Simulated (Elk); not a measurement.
## InP: equation of state with LDA

The system is InP.

```xyz
4
Lattice="4.1681 0.0000 0.0000 -2.0841 3.6097 0.0000 0.0000 0.0000 6.8400" Properties=species:S:1:pos:R:3 pbc="T T T"
In    0.0000    2.4065    0.0013
In    2.0841    1.2032    3.4213
P     0.0000    2.4065    2.5637
P     2.0841    1.2032    5.9837
```

Measurements of this composition are mostly on another form, of space group No. 216.

```yaml
Program: Elk 11.2.3 (patched build)
Task: equation of state
Functional: LDA
Potentials_or_basis: APW+lo converged
rgkmax: 10
k_mesh: 7 × 7 × 4
Occupations: fermi-dirac, width 0.05 eV
Spin: no spin polarisation
```

```json
{"Equilibrium volume": "24.72 Å³/atom", "Bulk modulus at fixed shape and positions": "71 GPa", "Pressure derivative of the bulk modulus": "4.7"}
```

Energy against volume, from the lowest point:
```tsv
volume (Å³/atom)	energy (meV/atom)
24.184	2.67
24.699	0.00
25.213	2.12
25.728	8.48
26.242	18.61
26.757	32.08
```

All runs of the series together: 36 min on 4 threads of Arm Neoverse V2, on a shared host.

Caveat: the cell was scaled at fixed shape and fractional positions, which overstates the stiffness of a crystal with free parameters, most of all of layers and chains.
